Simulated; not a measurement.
Crystal: Lu.

```
Lu
1.0
     3.50310    0.00000    0.00000
    -1.75155    3.03377    0.00000
     0.00000    0.00000    5.55090
Lu
2
Cartesian
  1.7516 1.0113 4.1632
  0.0000 2.0225 1.3877
```

Base run:

- Program: an electronic-structure code
- Functional: PBEsol
- Potentials or basis: all-electron LAPW, scalar-relativistic
- Cutoff: 173 eV (chosen from the basis error)
- Basis error allowed: 0.001 eV/atom
- k mesh: 9 × 9 × 5
- Occupations: fermi-dirac, width 0.05 eV
- Spin: no spin polarisation

Its results: pressure -3.0 GPa.

Question: The run is repeated on the same cell with these changes: functional from PBEsol to r2SCAN. What comes out?

Answer: Pressure -0.6 GPa.

Of two timed runs behind this (inputs of 2 atoms), the shorter took 19 s of wall time and the longer 20 s, on one thread of Arm Neoverse V2. The hosts were shared, so the times are rough. The program was a development build.
